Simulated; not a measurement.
## Al₂Os: how the free axis answers a strain

Al₂Os, I4/mmm, a = 3.155 Å, c = 8.297 Å. The structure is a Materials Project entry; whether it is the stable form wasn't checked. The program: PBEsol, PAW, 420 eV, Γ-centred 12×12×4 mesh on 6 atoms, Gaussian smearing 0.02 eV; no spin polarisation. Series: biaxial strain in the a-b plane, c and atoms relaxed; x is the strain in per cent. y is the change of c in per cent of 8.297 Å.

| x (%) | y (%) |
| --- | --- |
| -4.5 | ? |
| -3.0 | 2.48 |
| -1.5 | 1.14 |
| 0.0 | 0.00 |
| 1.5 | -0.98 |
| 3.0 | -1.80 |
| 4.5 | -2.51 |

Fit y = c1 x + c2 x² to the other rows, say what c1 measures, and predict the missing y.

Least squares on the rows shown. y = −0.7152 x + 0.03577 x². With no stress along c, c1 = −2C13/C33 = -0.715. At x = -4.5 the fit asked for gives 3.94 %. The run gave 4.08 %, so the fit is 0.14 % too low, 2.1 % of the span of the series, against an rms of 0.02 % on the fitted rows. The row lies outside the fitted range. With a term in x³ added, a fit to the same known rows predicts 4.03 %, so most of the miss is curvature that the known rows already hold.

Spin–orbit coupling is left out, which can shift energies with elements as heavy as these.

Timing: 12 of the runs behind this (inputs of 6 atoms) needed 13 to 61 s of wall time each (median 40 s), on one thread (processor not recorded). Of these: PBEsol single point, 13 s; PBEsol cell relaxation (6 runs), 50 to 61 s each. Each time covers all that its run computed. The program was a development build.
